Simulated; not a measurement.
## Two states of Gd2InGe2

```xyz
10
Lattice="7.3865 0.0000 0.0000 0.0000 7.3865 0.0000 0.0000 0.0000 4.2567" Properties=species:S:1:pos:R:3 pbc="T T T"
Gd    1.3191    5.0123    2.1284
Gd    2.3742    1.3191    2.1284
Gd    6.0674    2.3742    2.1284
Gd    5.0123    6.0674    2.1284
In    0.0000    0.0000    0.0000
In    3.6932    3.6932    0.0000
Ge    2.8001    6.4934    0.0000
Ge    0.8931    2.8001    0.0000
Ge    4.5863    0.8931    0.0000
Ge    6.4934    4.5863    0.0000
```

Method: PBE; PAW, plane waves to 420 eV, 3×3×6 Γ-centred mesh, fermi-dirac occupations (width 0.1167 eV), atoms fixed.

State A: Gd1 up, Gd2 up, Gd3 up, Gd4 up (collinear spin). State B: Gd1 down, Gd2 down, Gd3 up, Gd4 up (collinear spin).

Compare the two self-consistent states.

State B is lower by 2.7 meV an atom at zero smearing. So small a gap isn't resolved on this mesh where a state is a metal.

| state | free energy (meV/atom) | largest moment in a small sphere (μB) | net moment (μB/cell) | gap on mesh (eV) | pressure (GPa) | largest force (eV/Å) |
| --- | --- | --- | --- | --- | --- | --- |
| A | 2.5 | 6.92 | 27.88 | metal | 1.5 | 0.02 |
| B | 0.0 | 6.95 | 0.00 | metal | 1.5 | 0.02 |

Origin: a database entry at a rescaled volume. Caveats: f shells without a U or exact exchange are poorly placed.

Of two timed runs behind this (inputs of 10 atoms), the shorter needed 97 s of wall time and the longer 4.1 min, on 2 threads (processor not recorded). The program was a development build.
